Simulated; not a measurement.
SrSnP (P4/nmm) under several functionals

Plane-wave DFT with scalar-relativistic PAW potentials. The same structure was relaxed (cell and atoms, symmetry kept) in separate runs at each level. Whether it is the stable form of this composition wasn't checked. No spin polarisation.

Task: How do the levels LDA, PBE, PBEsol, r2SCAN compare?

Result:
```tsv
level	cutoff (eV)	k mesh	V (Å³/atom)	a (Å)	c (Å)	B0 (GPa)
LDA	420	8×8×4	26.779	4.279	8.777	–
PBEsol	420	8×8×4	27.661	4.321	8.888	–
r2SCAN	500	8×8×4	28.697	4.378	8.982	45
PBE	420	8×8×4	29.050	4.391	9.042	41
```

The usual order of volumes, LDA < PBEsol < PBE, holds here (26.779, 27.661, 29.050 Å³/atom). As a rule LDA overbinds; PBEsol, built on the gradient expansion of slowly varying densities, lies between LDA and PBE; PBE's stronger gradient term for exchange weakens bonds. r2SCAN lies 1.2 % under PBE in volume. B0 goes from 45.2 to 41.2 GPa as the volume grows by 1.2 %; on one curve with B' = 4.3 the volume alone, B ∝ V^(−B'), would give 42.9 GPa, and the rest of the difference is the functional's own stiffness.

Cost: 15 of the runs behind this (inputs of 6 atoms) took 31 s to 2.7 min of wall time each (median 61 s), on 2 threads of Arm Neoverse V2 or Intel Xeon at 2.5 GHz (Skylake/Cascade Lake). The hosts were shared, so the times are rough. The program was a development build.
